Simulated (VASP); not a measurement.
The system is LiO.

```
O Li
1.0
     2.53812    0.00000    0.00000
     0.00000    2.53812    0.00000
     0.00000    0.00000    2.53812
O Li
1 1
Direct
  0.00000 0.00000 0.00000
  0.50000 0.50000 0.50000
```

The cell comes from a database or a generator and needn't be the stable form of this composition.

| Quantity | Value |
| --- | --- |
| Program | VASP 6.6.1 |
| Task | single point |
| Functional | PBE |
| Potentials or basis | VASP PAW PBE potentials, release 64 (O, Li_sv) |
| Cutoff | 520 eV |
| k mesh | 10 × 10 × 10 |
| Occupations | fermi-dirac, width 0.05 eV |
| Spin | no spin polarisation |

On this cell: largest force zero by symmetry; band gap on the k mesh none (metal or under the smearing width).

The same run follows on a disturbed copy (atoms moved at random, drawn with an rms of 0.05 Å):

```xyz
2
Lattice="2.5381 0.0000 0.0000 0.0000 2.5381 0.0000 0.0000 0.0000 2.5381" Properties=species:S:1:pos:R:3 pbc="T T T"
O    -0.0139    0.0230   -0.0007
Li    1.2201    1.2522    1.2749
```

What does the disturbed cell give?

The energy (extrapolated to zero smearing) moves by +0.8 meV/atom; largest force 0.063 eV/Å; band gap on the k mesh none (metal or under the smearing width).

Forces on the atoms (eV/Å):
```
O   -0.041 -0.047  0.008
Li   0.041  0.047 -0.008
```

Caveats: an odd number of electrons without spin polarisation forces a metal; a magnetic or distorted state may lie lower.

Of two timed runs behind this (PBE single point; inputs of 2 atoms), the shorter took 3.7 s of wall time and the longer 27 s, on one MPI rank of Intel Xeon 6975P-C (Granite Rapids). Launch command: `mpirun -np 1 vasp_std > vasp.out`. The hosts were shared, so the times are rough.
